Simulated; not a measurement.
Computed with DFT PBE, scalar-relativistic, plane waves, PAW. All cells share a 420 eV cutoff and Γ-centred k meshes spaced at most about 0.3 Å⁻¹ (about 0.25 or finer for metals, 2π included). No spin polarisation in the final relaxations.

These are static total energies at zero pressure.

Two relaxed structures of TiS2:

A. Space group R-3m (No. 166), trigonal, a = 3.416 Å, c = 21.117 Å. Ti is surrounded by 6 S at 2.43 Å; S has 3 Ti at 2.43 Å.

B. Space group Fd-3m (No. 227), cubic, a = 9.831 Å. Around Ti lie 6 S at 2.43 Å; S is surrounded by 3 Ti at 2.43 Å.

Question: Which would you expect to be lower, and how large is the difference?

Answer: A is lower, by 22 meV/atom. A has space group R-3m (No. 166), 23.7 Å³/atom and no gap on its mesh; B has space group Fd-3m (No. 227), 19.8 Å³/atom and no gap. Origin: A was invented; B is a Materials Project cell, relaxed. The part of the Crystallography Open Database at hand lists TiS2 in space groups No. 12, 164; no cell shown has one of them.

No dispersion correction is applied, so the spacing and binding between layers, chains or molecules are poorly described (R-3m), and this can change margins and order among such cells. The zero gap of Fd-3m may come from the functional, which often closes small gaps.

The layered form lies 22 meV/atom below the cubic one, in line with the known metastability of spinel-derived TiS2. The nearest Ti–S distances are the same, 2.43 Å, so the preference can't be read from first-shell bond lengths. It probably comes from how the TiS6 octahedra are linked: in sheets separated by empty galleries in A, and in a three-dimensional framework with vacant tetrahedral sites in B. Covalent Ti–S bonding and the polarisable sulfide ions make the layered arrangement viable despite its facing anion sheets.

The volumes are less trustworthy than the sign of the energy difference. Real layered TiS2 is about as compact as the cubic form, whereas A comes out much more open, most likely because its galleries are overexpanded for want of van der Waals attraction. The contrast between 23.7 and 19.8 Å³/atom therefore doesn't support predicting a pressure-driven transition to the cubic framework.

Time and hardware: of two of the runs behind this (PBE cell relaxation; inputs of 3 to 12 atoms), the shorter took 64 s of wall time and the longer 2.6 min, on one thread of Intel Xeon 6975P-C (Granite Rapids). Launch command: `dft run input.yaml --threads 1 --pin off --max-ram 2560MiB --backend cpu --events-out ev --progress --plain --runs-dir out`. The hosts were shared, and the program was a development build.
